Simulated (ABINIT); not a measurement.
Runs of ABINIT 10.8.3 (patched build) on MgSe. It takes space group Fm-3m (No. 225, cubic). The conventional cell has a = 5.451 Å, b = 5.451 Å, c = 5.451 Å, α = 90.00°, β = 90.00°, γ = 90.00°. Se (site symmetry m-3m) has 6 Mg at 2.73 Å as nearest neighbours. Mg (site symmetry m-3m) is surrounded by 6 Se at 2.73 Å. 

```tsv
task	level	potentials or basis	k mesh	cutoff (eV)	smearing	most SCF steps	thinning of the exchange mesh (fockdownsampling)	dielectric constant that sets the share	fine-grid cutoff	gap on the mesh (eV)	V0 of scaled cells (Å³/atom)	B0 (GPa)
single point	PBE-EpsX	SG15 NC PBE v1.2	6 × 6 × 6	871	fixed	60	2 × 2 × 2	6.65844	-	(a)	-	-
band structure	TB-mBJ	JTH PAW LDA v2.0	8 × 8 × 8	626	fermi-dirac 0.05 eV	-	-	-	1224.51 eV	(b)	-	-
equation of state	LDA	JTH PAW LDA v2.0	8 × 8 × 8	517	fermi-dirac 0.05 eV	-	-	-	1034.03 eV	-	19.64	71
equation of state	PBE	JTH PAW PBE v2.0	8 × 8 × 8	517	fermi-dirac 0.05 eV	-	-	-	1034.03 eV	-	20.91	61
single point	PBE	PseudoDojo NC SR PBE v0.4.1 standard	6 × 6 × 6	1088	fermi-dirac 0.05 eV	-	-	-	-	1.81	-	-
```

Alike in all rows: no spin polarisation; cell as given.

Fill in the values left out.

(a) 2.75; (b) 2.89.

Caveats: pressures at fixed basis lie under the slope of the energies (some runs); exact exchange is summed on a coarse mesh, which widens gaps by tenths of an eV (some runs); the potentials were made for another functional, which shifts forces and pressure (some runs); the constant c of TB-mBJ comes from the pseudo density here, which moves gaps by up to 0.3 eV between sets of potentials (some runs); the PAW data sets were made with another functional, which shifts forces and pressure a little (some runs).

A k mesh can miss the band edges, and the runs leave out spin-orbit coupling on Se.

Not every run made on this cell is shown here.

Wall-clock times with 2 atoms in the input: PBE single point, 7.3 s on 4 MPI ranks; LDA equation of state, 52 s on one thread; PBE equation of state, 74 s on one thread; PBE-EpsX single point, 6.2 min on 4 MPI ranks; TB-mBJ band structure, 7.2 min on one thread. They ran on various Arm Neoverse and Intel Xeon processors. Launch command of the longest: `abinit run.abi > log 2>&1`. This isn't a like-for-like benchmark. The hosts were shared with other jobs, which can slow a run.
